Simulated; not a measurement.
Ti4AlN3: field gradients at two levels of theory

Cell: a structure deposited in the COD, ions relaxed with PBE at fixed cell.

Space group P6_3/mmc (No. 194); a = 2.9910, c = 23.3960 Å, γ = 120.00°.

| site | Wyckoff | site symmetry | x | y | z |
| --- | --- | --- | --- | --- | --- |
| Ti1 | 4e | 3m. | 0.0000 | 0.0000 | 0.1544 |
| Ti5 | 4f | 3m. | 0.3333 | 0.6667 | 0.0539 |
| Al | 2c | -6m2 | 0.3333 | 0.6667 | 0.2500 |
| N11 | 2a | -3m. | 0.0000 | 0.0000 | 0.0000 |
| N13 | 4f | 3m. | 0.6667 | 0.3333 | 0.1057 |

One atom of each set is listed.

First run. Level of theory: DFT, PBE, plane waves and PAW, scalar-relativistic, 420 eV cutoff, Γ-centred 14×14×2 k-points, Fermi–Dirac smearing 0.05 eV.

```csv
site,V_zz (10²¹ V/m²),η
Ti1,1.41,0.00
Ti5,-0.48,0.00
Al,-4.20,0.00
N11,-0.31,0.00
N13,0.14,0.00
```

Second run. The same atoms and settings, except that the functional is PBEsol.

Task: What does the second run give?

Result: 

| site | V_zz | η | change of V_zz |
| --- | --- | --- | --- |
| Ti1 | 1.44 | 0.00 | +0.03 |
| Ti5 | -0.48 | 0.00 | 0.00 |
| Al | -4.14 | 0.00 | +0.06 |
| N11 | -0.33 | 0.00 | -0.02 |
| N13 | 0.14 | 0.00 | 0.00 |

The largest change of V_zz is on Al, from -4.20 to -4.14. In per cent, |V_zz| changes by -2 on Al (all sites that start above 2).

With no gap above 0.1 eV, as in a metal, the gradients can converge slowly in k.
For the second run: At this cell the PBEsol pressure is -6 GPa, so with PBEsol the cell would shrink if it were relaxed. The largest force is 0.3 eV/Å, so the atoms aren't at the calculated equilibrium and relaxing them would move these values.

Time and hardware: of two timed runs behind this (inputs of 16 atoms), the shorter took 16 s of wall time and the longer 70 s, on 4 threads of Intel Xeon Platinum 8259CL (Skylake/Cascade Lake). Launch command: `dft run input.yaml --threads 4 --pin off --max-ram 8192MiB --backend cpu --events-out ev --progress --plain --runs-dir out`. The hosts were shared, so the times are rough. The program was a development build.
